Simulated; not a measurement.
# Bands of CaCd$_{2}$As$_{2}$

```
CELL_PARAMETERS angstrom
4.39100 0.00000 0.00000
-2.19550 3.80272 0.00000
0.00000 0.00000 7.18400
ATOMIC_POSITIONS crystal
Ca 0.00000 0.00000 0.00000
Cd 0.33333 0.66667 0.63310
Cd 0.66667 0.33333 0.36690
As 0.33333 0.66667 0.23820
As 0.66667 0.33333 0.76180
```

Atoms are numbered in the order listed.

The cell is COD entry 7221220, as deposited and not checked against the literature; nothing was relaxed.

The calculation used an electronic-structure code, DFT, PBE, all-electron LAPW, scalar-relativistic.

The runs use a Γ-centred 9×9×5 k mesh, Fermi–Dirac smearing of 0.05 eV, basis error target 1 meV/atom, no spin polarisation.

Points in fractions of the reciprocal vectors of this cell: Γ (0, 0, 0), M (0.5, 0, 0), K (0.333, 0.333, 0), A (0, 0, 0.5), L (0.5, 0, 0.5), H (0.333, 0.333, 0.5). The path joins them by straight lines in the order Γ–M–K–Γ–A–L–H–A–L; legs that retrace an earlier one aren't tabulated. Energies are in eV from the top of the valence band.

Is there a gap, and where are the band edges?

0.29 eV, direct at Γ (so small a gap may close at points that the mesh and path miss).

List the levels between -14 and 4 eV at the symmetry points.


Γ: -11.54, -10.95, -9.05 (×2), -9.03 (×2), -8.69 (×2), -8.55, -8.48, -8.39 (×2), -5.09, -1.29 (×2), -0.22, 0.00 (×2), 0.29, 0.80, 2.31, 2.56 (×2), 3.54 (×2)
M: -10.94, -10.90, -8.96, -8.89, -8.80, -8.79, -8.75, -8.68, -8.61, -8.40, -8.23, -8.12, -5.04, -4.18, -3.04, -2.18, -2.14, -1.29, 1.03, 2.24, 2.68
K: -10.89 (×2), -8.99, -8.85, -8.80 (×2), -8.72, -8.64 (×2), -8.47, -8.05 (×2), -4.48 (×2), -3.88, -2.41 (×2), -1.97, 2.37, 2.65 (×2), 3.62 (×2), 3.88
A: -11.24, -11.22, -9.05 (×2), -9.03 (×2), -8.77, -8.68 (×2), -8.53, -8.39 (×2), -4.12, -2.08, -0.90 (×2), -0.59 (×2), 0.65, 1.57, 2.63 (×2), 3.80
L: -10.94, -10.87, -8.97, -8.89, -8.81, -8.80, -8.75, -8.69, -8.63, -8.40, -8.26, -8.11, -4.99, -4.85, -2.35, -2.24, -1.20, -1.09, 1.38, 1.67, 1.77, 2.36, 3.57
H: -10.87 (×2), -8.98, -8.85, -8.81 (×2), -8.73, -8.65 (×2), -8.49, -8.05 (×2), -4.77 (×2), -3.41, -2.72, -1.58 (×2), 1.90 (×2), 3.29, 3.78 (×2)

Cost: the run behind this (5 atoms in its input) took 77 s of wall time on 2 threads (processor not recorded). The program was a development build.
